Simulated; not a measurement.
Input of a run:

The input input.yaml:

```yaml
crystal:
  lattice:
    - [2.074, -5.74, 0.0]
    - [2.074, 5.74, 0.0]
    - [0.0, 0.0, 4.177]
  atoms:
    - { symbol: Sn, position: [0.12, 0.88, 0.75] }
    - { symbol: Sn, position: [0.88, 0.12, 0.25] }
    - { symbol: S, position: [0.349, 0.651, 0.75] }
    - { symbol: S, position: [0.651, 0.349, 0.25] }
hamiltonian:
  xc: r2scan
  pseudopotentials: { kind: paw_fr }
magnetization:
  noncollinear: true
  spin_orbit: true
kpoints:
  mp_grid: { grid: [7, 7, 7] }
  band_path:
    path:
      - [[0.0, 0.0, 0.0], [0.2826387658, 0.2826387658, 0.0], [0.0, 0.5, 0.0], [0.0, 0.5, 0.5], [0.2826387658, 0.2826387658, 0.5], [0.0, 0.0, 0.5], [0.0, 0.0, 0.0], [-0.5, 0.5, 0.0], [-0.2826387658, 0.7173612342, 0.0], [-0.2826387658, 0.7173612342, 0.5], [-0.5, 0.5, 0.5], [-0.5, 0.5, 0.0]]
      - [[0.0, 0.0, 0.5], [-0.5, 0.5, 0.5]]
    npoints: 14
scf:
  occupations: { method: fermi_dirac, width: 0.05 }
  n_extra_bands: 10
output:
  forces: true
  stress: true
  eigenvalues: true
  fatbands: false
  write_density: true
  write_potential: true
  elf: true
  volumetric_format: npy
```

Potentials or basis: built-in PAW.

Launch:

```console
$ dft run input.yaml --threads 2 --pin off --max-ram 5120MiB --backend cpu --events-out ev --progress --plain --runs-dir out
```

(1) Estimate the band gap on the k mesh.

(2) What does it give for the largest force?

Answers

(1) 0.99 eV, indirect (least direct gap 1.16 eV).

(2) 0.616 eV/Å.

Caveat: the k mesh misses the band edges, so the gap on the mesh is wider than the one along the path; the cell was measured hot, at 905 K; the PAW data sets come from PBE, with cores solved anew for the run's functional, which leaves a small shift of forces and pressure.

Timing: the r2SCAN band structure with spin-orbit coupling behind this (4 atoms in its input) took 2.6 min on 2 threads of Arm Neoverse V2, with a peak memory of 1.6 GiB. The host was shared with other jobs. The program was a development build.
